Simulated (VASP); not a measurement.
**Cs2WBr6 under changes of volume**

One of the cells (35.032 Å³/atom); the others are scaled copies at fixed shape and fractional positions:

```
W Cs Br
1.0
     0.00000    5.40204    5.40204
     5.40204    0.00000    5.40204
     5.40204    5.40204    0.00000
W Cs Br
1 2 6
Direct
  0.00000 0.00000 0.00000
  0.75000 0.75000 0.75000
  0.25000 0.25000 0.25000
  0.76322 0.76322 0.23678
  0.23678 0.23678 0.76322
  0.76322 0.23678 0.76322
  0.23678 0.76322 0.76322
  0.23678 0.76322 0.23678
  0.76322 0.23678 0.23678
```

| Item | Value |
| --- | --- |
| Program | VASP 6.6.1 |
| Functional | PBE |
| Potentials or basis | VASP PAW PBE potentials, release 64 (W_sv, Cs_sv, Br) |
| Cutoff | 520 eV |
| k mesh | 5 × 5 × 5 |
| Occupations | fermi-dirac, width 0.05 eV |
| Spin | no spin polarisation |

| volume (Å³/atom) | energy over the lowest point (meV/atom) | pressure (GPa) | largest force (eV/Å) |
| --- | --- | --- | --- |
| 32.284 | 29.70 | 3.5 | 0.683 |
| 32.971 | ? | ? | ? |
| 33.658 | 7.96 | 1.7 | 0.236 |
| 35.032 | 0.00 | 0.3 | 0.143 |
| 35.719 | 0.29 | -0.3 | 0.310 |
| 36.405 | 3.04 | -0.9 | 0.463 |

Task: What does the run at 32.971 Å³/atom give?

Result: Energy over the lowest point 16.90 meV/atom; pressure 2.6 GPa; largest force 0.450 eV/Å.

Worked out: A Birch-Murnaghan fit of order 3 (a polynomial in V^(-2/3)) to the other rows has its minimum at 35.29 Å³/atom with B0 = V·E''(V) = 31 GPa and B' = 4.7 at fixed shape and positions, which overstates the stiffness. It gives 16.91 meV/atom at 32.971 Å³/atom, against the run's 16.90, and -dE/dV = 2.5 GPa, against 2.6.

Energies are extrapolated to zero smearing.

Time and hardware: 6 timed runs behind this (PBE equation of state; inputs of 9 atoms) took 2 to 2.6 min of wall time each (median 2.3 min), on one MPI rank of Intel Xeon Platinum 8559C (Emerald Rapids). Launch command: `mpirun -np 1 vasp_std > vasp.out`. The hosts were shared with other jobs, which can slow a run.
